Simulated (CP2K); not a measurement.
# TiSi (Amm2) in CP2K: relaxation of cell and atoms with LDA

Aim: the relaxation of cell and atoms of TiSi with LDA.

All numbers are computed with CP2K 2026.2; they aren't measurements. Logs are shortened: lines on timing, memory, paths and dates and some standing lists are left out, and cuts for length are marked.

### 1 Starting point

It takes space group Amm2 (No. 38, orthorhombic). Conventional cell: a = 3.799 Å, b = 3.613 Å, c = 4.279 Å, α = 90.00°, β = 90.00°, γ = 90.00°. Around Ti (site symmetry mm2) lie 8 Si at 2.62 to 2.90 Å and 4 Ti at 2.80 Å. Around Si (site symmetry mm2) lie 8 Ti at 2.62 to 2.90 Å and 4 Si at 2.80 Å.

The cell comes from a database or a generator and needn't be the stable form of this composition.

### 2 Relaxation of cell and atoms, LDA

File tisi_vcrelax.inp:

```
&GLOBAL
  PROJECT tisi_vcrelax
  RUN_TYPE CELL_OPT
  PRINT_LEVEL LOW
&END GLOBAL
&FORCE_EVAL
  METHOD QS
  STRESS_TENSOR ANALYTICAL
  &DFT
    BASIS_SET_FILE_NAME BASIS_MOLOPT_UZH
    POTENTIAL_FILE_NAME GTH_POTENTIALS
    &MGRID
      CUTOFF 450
      REL_CUTOFF 60
      NGRIDS 4
    &END MGRID
    &QS
      METHOD GPW
      EPS_DEFAULT 1.0E-9
      EXTRAPOLATION USE_PREV_P
    &END QS
    &KPOINTS
      SCHEME MONKHORST-PACK 6 7 7
      GAMMA_CENTERED T
    &END KPOINTS
    &SCF
      SCF_GUESS ATOMIC
      EPS_SCF 1.0E-6
      MAX_SCF 100
      ADDED_MOS 13
      CHOLESKY OFF
      EPS_EIGVAL 1.0E-7
      &DIAGONALIZATION ON
        ALGORITHM STANDARD
      &END DIAGONALIZATION
      &MIXING ON
        METHOD BROYDEN_MIXING
        ALPHA 0.4
        BETA 1.5
        NBUFFER 8
      &END MIXING
      &SMEAR ON
        METHOD FERMI_DIRAC
        ELECTRONIC_TEMPERATURE [K] 580.226
      &END SMEAR
    &END SCF
    &XC
      &XC_FUNCTIONAL
        &LDA_X
        &END LDA_X
        &LDA_C_PW
        &END LDA_C_PW
      &END XC_FUNCTIONAL
    &END XC
    &PRINT
      &KPOINTS ON
      &END KPOINTS
      &MULLIKEN ON
        &EACH
          CELL_OPT 0
        &END EACH
        ADD_LAST NUMERIC
      &END MULLIKEN
      &MO ON
        ENERGIES T
        OCCUPATION_NUMBERS T
        &EACH
          QS_SCF 0
          CELL_OPT 0
        &END EACH
        ADD_LAST NUMERIC
      &END MO
      &LOWDIN ON
        &EACH
          CELL_OPT 0
        &END EACH
        ADD_LAST NUMERIC
      &END LOWDIN
      &HIRSHFELD ON
        SHAPE_FUNCTION DENSITY
        &EACH
          CELL_OPT 0
        &END EACH
        ADD_LAST NUMERIC
      &END HIRSHFELD
    &END PRINT
  &END DFT
  &SUBSYS
    &CELL
      A 3.7989490000 0.0000000000 0.0000000000
      B 0.0000000000 2.8002737365 0.0000000000
      C 0.0000000000 0.4689630455 2.7607257490
      PERIODIC XYZ
    &END CELL
    &COORD
      SCALED
      Ti  0.0000000000 0.0448360000 0.0448360000
      Si  0.5000000000 0.5566640000 0.5566640000
    &END COORD
    &KIND Ti
      BASIS_SET TZVP-MOLOPT-PBE-GTH-q12
      POTENTIAL GTH-PADE-q12
    &END KIND
    &KIND Si
      BASIS_SET TZVP-MOLOPT-PBE-GTH-q4
      POTENTIAL GTH-PADE-q4
    &END KIND
    &PRINT
      &ATOMIC_COORDINATES ON
      &END ATOMIC_COORDINATES
      &CELL ON
      &END CELL
    &END PRINT
  &END SUBSYS
  &PRINT
    &FORCES ON
    &END FORCES
    &STRESS_TENSOR ON
    &END STRESS_TENSOR
  &END PRINT
&END FORCE_EVAL
&MOTION
  &CELL_OPT
    OPTIMIZER BFGS
    MAX_ITER 40
    MAX_FORCE [eV*angstrom^-1] 0.03
    RMS_FORCE [eV*angstrom^-1] 0.03
    MAX_DR 1.0E-2
    RMS_DR 1.0E-2
    EXTERNAL_PRESSURE [bar] 0.0
    PRESSURE_TOLERANCE [bar] 500
    KEEP_SPACE_GROUP T
  &END CELL_OPT
  &PRINT
    &TRAJECTORY ON
    &END TRAJECTORY
    &CELL ON
    &END CELL
    &FORCES ON
    &END FORCES
    &STRESS ON
    &END STRESS
    &RESTART OFF
    &END RESTART
    &RESTART_HISTORY OFF
    &END RESTART_HISTORY
  &END PRINT
&END MOTION
```

Potentials or basis: GTH_POTENTIALS Ti GTH-PADE-q12, Si GTH-PADE-q4; TZVP-MOLOPT-PBE-GTH basis.

Run with:

```bash
$ OMP_NUM_THREADS=1 cp2k.psmp -i tisi_vcrelax.inp -o tisi_vcrelax.out
```

tisi_vcrelax.out:

```text

 CP2K| version string:                                       CP2K version 2026.2
 CP2K| Input file name                                          tisi_vcrelax.inp

 GLOBAL| Force Environment number                                              1
 GLOBAL| Basis set file name                                    BASIS_MOLOPT_UZH
 GLOBAL| Potential file name                                      GTH_POTENTIALS
 GLOBAL| MM Potential file name                                     MM_POTENTIAL
 GLOBAL| Coordinate file name                                      __STD_INPUT__
 GLOBAL| Method name                                                        CP2K
 GLOBAL| Project name                                               tisi_vcrelax
 GLOBAL| Run type                                                       CELL_OPT
 GLOBAL| FFT library                                                       FFTW3
 GLOBAL| Diagonalization library                                       ScaLAPACK
 GLOBAL| Cholesky decomposition library                                ScaLAPACK
 GLOBAL| DGEMM library                                                      BLAS
 GLOBAL| Direct generalized diagonalization requested                          F
 GLOBAL| Matrix multiplication library                                 ScaLAPACK
 GLOBAL| Global print level                                                  LOW
 GLOBAL| Total number of message passing processes                             1
 GLOBAL| Number of threads for this process                                    1
 GLOBAL| CPU model name                                                  UNKNOWN

 CELL| Volume [angstrom^3]:                                            29.368869
 CELL| Vector a [angstrom]:       3.799     0.000     0.000   |a| =     3.798949
 CELL| Vector b [angstrom]:       0.000     2.800     0.000   |b| =     2.800274
 CELL| Vector c [angstrom]:       0.000     0.469     2.761   |c| =     2.800274
 CELL| Angle (b,c), alpha [degree]:                                    80.359223
 CELL| Angle (a,c), beta  [degree]:                                    90.000000
 CELL| Angle (a,b), gamma [degree]:                                    90.000000
 CELL| Numerically orthorhombic:                                              NO
 CELL| Periodicity                                                           XYZ

 CELL_REF| Volume [angstrom^3]:                                        29.368869
 CELL_REF| Vector a [angstrom     3.799     0.000     0.000   |a| =     3.798949
 CELL_REF| Vector b [angstrom     0.000     2.800     0.000   |b| =     2.800274
 CELL_REF| Vector c [angstrom     0.000     0.469     2.761   |c| =     2.800274
 CELL_REF| Angle (b,c), alpha [degree]:                                80.359223
 CELL_REF| Angle (a,c), beta  [degree]:                                90.000000
 CELL_REF| Angle (a,b), gamma [degree]:                                90.000000
 CELL_REF| Numerically orthorhombic:                                          NO
 CELL_REF| Periodicity                                                       XYZ

[... 8 lines left out ...]
 TOTAL NUMBERS AND MAXIMUM NUMBERS

  Total number of            - Atomic kinds:                                   2
                             - Atoms:                                          2
                             - Shell sets:                                     2
                             - Shells:                                        18
                             - Primitive Cartesian functions:                 10
[... 893 lines left out ...]
 Number of occupied orbitals:                                                  8
 Number of molecular orbitals:                                                21
[... 467 lines left out ...]
 OPT|
 OPT| RMS step size                                                 0.0005743125
 OPT| Convergence limit for RMS step size                           0.0100000000
 OPT| RMS step size is converged                                             YES
 OPT|
 OPT| Maximum gradient                                              0.0001746515
 OPT| Convergence limit for maximum gradient                        0.0005834072
 OPT| Maximum gradient is converged                                          YES
 OPT|
 OPT| RMS gradient                                                  0.0001157300
 OPT| Convergence limit for RMS gradient                            0.0005834072
 OPT| RMS gradient is converged                                              YES
 OPT|
 OPT| Pressure deviation [bar]                                   -162.3586634487
 OPT| Pressure tolerance [bar]                                    500.0000000000
 OPT| Pressure is converged                                                  YES
 OPT| **************************************************************************

 *******************************************************************************
 ***                    GEOMETRY OPTIMIZATION COMPLETED                      ***
 *******************************************************************************

 write_final_structure: Optimization converged, writing XYZ file gladly:
  tisi_vcrelax-FINAL-1_9.xyz

 write_final_structure: Optimization converged, writing CIF file gladly:
  tisi_vcrelax-FINAL-1_9.cif

 write_final_structure: Done!

                    Reevaluating energy at the minimum

 CELL| Volume [angstrom^3]:                                            27.563184
 CELL| Vector a [angstrom]:       3.757     0.000     0.000   |a| =     3.757083
 CELL| Vector b [angstrom]:      -0.000     2.721     0.000   |b| =     2.721041
 CELL| Vector c [angstrom]:      -0.000     0.375     2.696   |c| =     2.722114
 CELL| Angle (b,c), alpha [degree]:                                    82.079601
 CELL| Angle (a,c), beta  [degree]:                                    90.000000
 CELL| Angle (a,b), gamma [degree]:                                    90.000000
 CELL| Numerically orthorhombic:                                              NO
 CELL| Periodicity                                                           XYZ
[... 407 lines left out ...]
 MO|     20               1.164263              31.681214               0.000000
 MO|     21               1.265577              34.438111               0.000000
 MO| Sum:                                                              16.000007
 MO| E(Fermi):            0.434519 a.u.         11.823850 eV

 [... the levels of further k-points ...]

 !-----------------------------------------------------------------------------!
                     Mulliken Population Analysis

 #  Atom  Element  Kind  Atomic population                           Net charge
       1     Ti       1         11.906358                              0.093642
       2     Si       2          4.093642                             -0.093642
 # Total charge                             16.000000                  0.000000

 !-----------------------------------------------------------------------------!

 !-----------------------------------------------------------------------------!
                           Hirshfeld Charges

  #Atom  Element  Kind  Ref Charge     Population                    Net charge
      1       Ti     1      12.000         11.999                         0.001
      2       Si     2       4.000          4.001                        -0.001

  Total Charge                                                           -0.000
 !-----------------------------------------------------------------------------!

 LOWDIN POPULATION ANALYSIS

 #  Atom  Element  Kind  Atomic population                           Net charge
       1     Ti       1         12.904419                             -0.904419
       2     Si       2          3.095581                              0.904419
 # Total charge                             16.000000                 -0.000000

 ENERGY| Total FORCE_EVAL ( QS ) energy [hartree]            -62.178962242267417
```

It took 6.2 min on 1 thread of Arm Neoverse V2, shared host; peak memory 0.34 GiB.

What came out:

```
Free energy                            : -1691.9756 eV
Relaxed volume                         : 13.78 Å³/atom
Relaxed cell                           : a = 3.757 Å, b = 2.721 Å, c = 2.722 Å, α = 82.08°, β = 90.00°, γ = 90.00°
Space group after relaxing (to 0.05 Å) : Cmmm (No. 65)
Energy gained by relaxing              : 28.1 meV/atom
Ionic steps                            : 11
Pressure after relaxing                : 0.0 GPa
Largest force after relaxing           : 0.011 eV/Å
Band gap on the k mesh                 : none (metal or under the smearing width)
Mulliken charges                       : Ti +0.09; Si -0.09 e
```

Forces on the atoms (eV/Å):
```
Ti   0.000 -0.008 -0.007
Si   0.000  0.008  0.007
```

Stress tensor (GPa, compression positive):
```
-0.16  0.00  0.00
 0.00  0.07 -0.13
 0.00 -0.13  0.05
```

The path:
```
step  energy change (eV)  largest force (eV/Å)  volume (Å³)
   1              0.0000                0.0380        29.37
   2             -0.0075                0.0391        29.22
   3             -0.0482                0.0474        27.43
   4             -0.0490                0.0459        27.62
   5             -0.0494                0.0445        27.65
   6             -0.0535                0.0208        27.80
   7             -0.0554                0.0002        27.74
   8             -0.0561                0.0124        27.62
   9             -0.0561                0.0124        27.57
  10             -0.0561                0.0113        27.56
  11             -0.0561                0.0113        27.56
```

Final structure:
```
Ti Si
1.0
     3.75708    0.00000    0.00000
     0.00000    2.72104    0.00000
     0.00000    0.37510    2.69615
Ti Si
1 1
Direct
  0.00000 0.05163 0.05163
  0.50000 0.54983 0.54983
```

Levels at points of the mesh, in eV from the Fermi level:
```csv
k point,band 6,band 7,band 8,band 9,band 10,band 11
"(0.00, 0.00, 0.00)",-2.61,-1.77,-1.28,1.80,2.44,3.19
"(0.50, 0.00, 0.00)",-6.68,-0.95,0.49,0.74,1.75,3.27
```

Caveat: Mulliken charges move with the basis; the basis of atomic orbitals isn't converged, which shifts pressures, moduli and gaps.
